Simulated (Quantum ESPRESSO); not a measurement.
Input of a Quantum ESPRESSO 7.5 run:

pw.in

```
&CONTROL
  calculation = 'scf'
  prefix = 'pwscf'
  outdir = './tmp'
  pseudo_dir = './pseudo'
  tprnfor = .true.
  tstress = .true.
  disk_io = 'nowf'
/
&SYSTEM
  ibrav = 0
  nat = 2
  ntyp = 2
  ecutwfc = 55
  ecutrho = 440
  nbnd = 30
  occupations = 'smearing'
  smearing = 'fd'
  degauss = 0.00367493
  nspin = 2
  starting_magnetization(1) = 0
  starting_magnetization(2) = 0.0556
/
&ELECTRONS
  conv_thr = 4d-10
  electron_maxstep = 120
  mixing_beta = 0.3
/
ATOMIC_SPECIES
Zn    65.3800 Zn_pbe_v1.uspp.F.UPF
Ni    58.6934 ni_pbe_v1.4.uspp.F.UPF
CELL_PARAMETERS angstrom
   2.7541809127    0.0000000000    0.0000000000
   0.0000000000    2.7541809127    0.0000000000
   0.0000000000    0.0000000000    3.2140000000
ATOMIC_POSITIONS crystal
Zn     0.5000000000    0.5000000000    0.5000000000
Ni     0.0000000000    0.0000000000    0.0000000000
K_POINTS automatic
10 10 8 0 0 0
```

Potentials or basis: SSSP 1.3 efficiency PBE.

Command:

```sh
$ OMP_NUM_THREADS=1 mpirun -n 2 pw.x -nk 2 -in pw.in > pw.out
```

Problem. Estimate the pressure.

Solution. -1.6 GPa.

Problem. Predict the absolute moment.

Solution. 0.00 μB per cell.

Problem. Predict the band gap on the k mesh.

Solution. None (metal or under the smearing width).

Problem. Predict the net moment.

Solution. 0.00 μB per cell.

Stress tensor (GPa, compression positive):
```
-2.06  0.00  0.00
 0.00 -2.06  0.00
 0.00  0.00 -0.58
```

The PBE single point behind this (2 atoms in its input) needed 49 s (wall time) on 2 MPI ranks of Intel Xeon Platinum 8488C (Sapphire Rapids). The host was shared with other jobs.
